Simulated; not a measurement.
**MnS under changes of volume**

One of the cells (17.667 Å³/atom); the others are scaled copies at fixed shape and fractional positions:

```
Mn S
1.0
     0.00000    2.60450    2.60450
     2.60450    0.00000    2.60450
     2.60450    2.60450    0.00000
Mn S
1 1
Direct
  0.00000 0.00000 0.00000
  0.50000 0.50000 0.50000
```

* Program: an electronic-structure code
* Functional: r2SCAN
* Potentials or basis: all-electron LAPW, scalar-relativistic
* Cutoff: 217 eV (chosen from the basis error)
* Basis error allowed: 0.001 eV/atom
* k mesh: 9 × 9 × 9
* Occupations: fermi-dirac, width 0.05 eV
* Spin: collinear spin, ferromagnetic start
* Starting moments: [4.0, 0.0] μB

```csv
volume (Å³/atom),energy over the lowest point (meV/atom),pressure (GPa),moment (μB per cell)
16.607,18.89,5.1,4.88
16.961,?,?,?
17.314,3.12,2.0,4.96
17.667,0.00,0.5,4.98
18.021,0.62,-1.1,4.99
18.374,4.61,-2.6,4.99
18.727,11.71,-3.9,5.00
```

**Question.** What does the run at 16.961 Å³/atom give?

**Answer.** Energy over the lowest point 9.51 meV/atom; pressure 3.5 GPa; moment 4.92 μB per cell.

Worked out: A Birch-Murnaghan fit of order 3 (a polynomial in V^(-2/3)) to the other rows has its minimum at 17.79 Å³/atom with B0 = V·E''(V) = 78 GPa (rough, since the energies scatter). It gives 9.30 meV/atom at 16.961 Å³/atom, against the run's 9.51, and -dE/dV = 3.6 GPa, against 3.5. A parabola through the other rows of the moment, of slope 0.103 μB per Å³/atom there, gives 4.92 μB, against the run's 4.92.

Energies are extrapolated to zero smearing.

Caveats: a cell with one magnetic atom can't hold antiferromagnetic order, which such compounds often take.

Timing: 7 timed runs behind this (r2SCAN single point; inputs of 2 atoms) took 13 to 16 s of wall time each (median 15 s), on 2 threads of Intel Xeon Platinum 8488C (Sapphire Rapids). Launch command: `dft run input.yaml --threads 2 --pin off --max-ram 6144MiB --backend cpu --events-out ev --progress --plain --runs-dir out`. The hosts were shared, so the times are rough. The program was a development build.
